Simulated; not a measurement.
BiTe₃ (R3m)

Computed with an electronic-structure code, DFT r2SCAN, scalar-relativistic, plane waves, PAW.

Settings: cutoff 500 eV, Γ-centred mesh 12×12×12 on the computed 4-atom cell, Gaussian smearing of 0.10 eV; no spin polarisation.

The structure is relaxed at this level of theory with its symmetry kept. Whether it is the stable form of this composition wasn't checked.

It takes space group R3m (No. 160, trigonal). Conventional cell: a = 4.300 Å, b = 4.300 Å, c = 24.774 Å, α = 90.00°, β = 90.00°, γ = 120.00°. Bi (site symmetry 3m) is surrounded by 6 Te at 3.15 to 3.20 Å. Around Te (site symmetry 3m) lie 6 Te at 3.27 to 3.31 Å. Te (site symmetry 3m) has 3 Bi at 3.20 Å and 3 Te at 3.31 Å as nearest neighbours. Te (site symmetry 3m) has 3 Bi at 3.15 Å and 3 Te at 3.27 Å as nearest neighbours.

- Volume per atom: 223.1 bohr³
- Formation energy from the elements' standard states (uncorrected): +0.078 eV/atom
- Generalised Kohn–Sham band gap: none (metal)
- Density of states at the Fermi level: 2.72 states/eV per cell
- Löwdin character within 0.5 eV of the Fermi level: Te 5p 79 %, Bi 6p 14 %
- Bader charges (e): Bi (1 in the cell) 0.51, Te (1 in the cell) -0.03, Te (1 in the cell) -0.24, Te (1 in the cell) -0.24

Spin-orbit coupling is left out, which matters for the bands of heavy elements.

Run times: 3 timed runs behind this (inputs of 2 to 4 atoms) took 20 s to 12 min of wall time each, on one thread of Intel Xeon at 2.7 GHz (where recorded). For example: r2SCAN single point, 12 min. Launch command of the longest: `dft run input.yaml --threads 1 --pin off --max-ram 2560MiB --backend cpu --events-out ev --progress --plain --runs-dir out`. Some hosts were shared with other jobs. The program was a development build.
